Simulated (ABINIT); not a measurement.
Input of an ABINIT 10.8.3 (patched build) run:

File run.abi:

```
ndtset 2

pp_dirpath "./"
pseudos "Hf.GGA_PBE-JTH.xml, Te.GGA_PBE-JTH.xml"

acell 3.9924001523 3.9924001524 7.03236271 Angstrom
rprim
     1.0000000000     0.0000000000     0.0000000000
    -0.5000000000     0.8660254038     0.0000000000
     0.0000000000     0.0000000000     1.0000000000
ntypat 2
znucl 72 52
natom 3
typat 1 2 2
xcart
     0.0000000000     0.0000000000     0.0000000000
     1.9962000763     1.1525066512     5.2932548408
    -0.0000000002     2.3050133028     1.7391078692 Angstrom

ecut 517.016339 eV
pawecutdg 38.0

ixc -106131

occopt 3
tsmear 0.05 eV

nstep 100

iomode 3
prtwf 0
prteig 0
prtebands 0
enunit 1
prtden1 1

kptopt1 1
ngkpt1 8 8 4
nshiftk1 1
shiftk1 0.0 0.0 0.0
nband1 16
tolvrs1 1.0e-9

iscf2 -2
getden2 1
nband2 22
nbdbuf2 4
tolwfr2 1.0e-11
kptopt2 -7
ndivsm2 6
prteig2 1
kptbounds2
     0.0000000000     0.0000000000     0.0000000000
     0.5000000000     0.0000000000     0.0000000000
     0.3333333333     0.3333333333     0.0000000000
     0.0000000000     0.0000000000     0.0000000000
     0.0000000000     0.0000000000     0.5000000000
     0.5000000000     0.0000000000     0.5000000000
     0.3333333333     0.3333333333     0.5000000000
     0.0000000000     0.0000000000     0.5000000000
```

Potentials or basis: JTH PAW PBE v2.0.

The run is started by

```bash
$ abinit run.abi > log 2>&1
```

**Question.** What does it give for the largest force?

**Answer.** 0.371 eV/Å.

**Question.** What does it give for the band gap on the k mesh?

**Answer.** None (metal or under the smearing width).

Forces in eV/Å, atoms in the order of the input:
```
Hf   0.000  0.000  0.000
Te   0.000  0.000 -0.371
Te   0.000  0.000  0.371
```

Caveat: the PAW data sets were made with another functional, which shifts forces and pressure a little; spin-orbit coupling is left out, which moves the levels of the heavy elements.

Cost: the BLYP band structure behind this (3 atoms in its input) took 2.2 min of wall time on one thread of Arm Neoverse V1. The host was shared, so the time is rough.
